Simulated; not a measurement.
A plane-wave DFT run (scalar-relativistic PAW potentials unless the input names others): input and command.

```yaml
crystal:
  lattice:
    - [0.0, 1.9149654119, 1.8670912766]
    - [1.9149654119, 0.0, 1.8670912766]
    - [1.9149654119, 1.9149654119, 0.0]
  atoms:
    - { symbol: Rh, position: [0.0, 0.0, 0.0] }
basis:
  ecutwfc: 420
kpoints:
  mp_grid: { grid: [26, 26, 26] }
hamiltonian:
  xc: pbe
scf:
  occupations: { method: fermi_dirac, width: 0.3 }
  n_extra_bands: 0
  max_iter: 50
output:
  forces: true
  eigenvalues: true
  stress: true
```

```bash
dft run input.yaml --threads 2 --pin off --max-ram 5120MiB --backend cpu --events-out ev --progress --plain --runs-dir out
```

What is wrong with this input?

The program refuses it, because of too few bands (scf.n_extra_bands: not typed → 0). Also changed, but not at fault: scf.occupations: {"method": "gaussian", "width": 0.15} → {"method": "fermi_dirac", "width": 0.3}. With the sound run's settings it is accepted.

Abridged log:
```
Error: inconsistent input (scf.n_extra_bands, scf.occupations.method): n_bands = 9 leaves no empty band above the 9 bands per channel that the deck's 17 electrons occupy, and the occupations search for the Fermi level (a smearing at a finite width, or tetrahedra): a level found among occupied bands alone can fill a metal as an insulator; raise scf.n_extra_bands until at least 10 bands are solved (omitted, it auto-derives to 13) (see scf.n_extra_bands in the input reference)
```